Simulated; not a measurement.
Ag: the effect of functional

The system is Ag.

```xyz
4
Lattice="2.8862 0.0000 0.0000 -1.4431 2.4995 0.0000 0.0000 0.0000 10.0000" Properties=species:S:1:pos:R:3 pbc="T T T"
Ag    0.0000    0.0000    5.0000
Ag    0.0000    0.0000    0.0000
Ag    1.4431    0.8332    7.5000
Ag    0.0000    1.6663    2.5000
```

This isn't the form of Ag at room conditions, which is fcc.

Alike in all runs:

```yaml
Program: an electronic-structure code
Task: band structure
Potentials_or_basis: all-electron LAPW, scalar-relativistic
Cutoff: 223 eV (chosen from the basis error)
Basis_error_allowed: 0.002 eV/atom
k_mesh: 11 × 11 × 3
Occupations: fermi-dirac, width 0.05 eV
Spin: no spin polarisation
```

| functional | pressure (GPa) |
| --- | --- |
| PBEsol | -7.2 |
| LDA | -11.4 |
| r2SCAN | ? |

What does the run with functional r2SCAN give?

Pressure -3.4 GPa.

Time and hardware: 3 timed runs behind this (inputs of 4 atoms) took 24 to 27 s of wall time each, on 2 threads of Arm Neoverse V2. The hosts were shared with other jobs. The program was a development build.
